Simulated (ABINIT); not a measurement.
Runs of ABINIT 10.8.3 (patched build) on SnS2 (Berndtite-2T). The structure is trigonal, space group P-3m1 (No. 164). The conventional cell has a = 3.639 Å, b = 3.639 Å, c = 5.868 Å, α = 90.00°, β = 90.00°, γ = 120.00°. Around Sn (site symmetry -3m) lie 6 S at 2.56 Å. Around S (site symmetry 3m) lie 3 Sn at 2.56 Å. 

| task | level | potentials or basis | k mesh | gap on the mesh (eV) | largest force (eV/Å) |
| --- | --- | --- | --- | --- | --- |
| band structure | BLYP | JTH PAW PBE v2.0 sp | 8 × 8 × 5 | 1.38 | 0.62 |
| band structure | SOGGA | JTH PAW PBE v2.0 | 8 × 8 × 5 | 1.38 | 0.04 |
| band structure | LDA-PZ | JTH PAW LDA v2.0 sp | 8 × 8 × 5 | 1.22 | 0.11 |
| single point | LDA | JTH PAW LDA v2.0 | 10 × 10 × 6 | 1.24 | - |
| band structure | rPW86PBE | JTH PAW PBE v2.0 sp | 8 × 8 × 5 | (b) | (a) |

Alike in all rows: no spin polarisation; cell as given; cutoff (eV) 544; smearing fermi-dirac 0.05 eV.

Task: Fill in the values left out.

Result: (a) 0.64; (b) 1.39.

Caveats: spin-orbit coupling is left out, which moves the levels of the heavy elements; the PAW data sets were made with another functional, which shifts forces and pressure a little (some runs); this set keeps more shells in the core, which shifts pressures and gaps (some runs); an odd mesh through Γ misses points on the zone boundary, where band edges often lie (some runs).

A k mesh can miss the band edges, and the runs leave out spin-orbit coupling on Sn.

The runs don't all hold the same shells in valence.

Runs at the PBE level aren't shown here.

Wall time of the runs with 3 atoms in the input: LDA-PZ band structure, 34 s; rPW86PBE band structure, 45 s; LDA single point, 45 s; BLYP band structure, 50 s; SOGGA band structure, 74 s. They ran on one thread of AMD EPYC 9R14 (Zen 4). Launch command: `abinit run.abi > log 2>&1`. This isn't a like-for-like benchmark. The hosts were shared, so the times are rough.
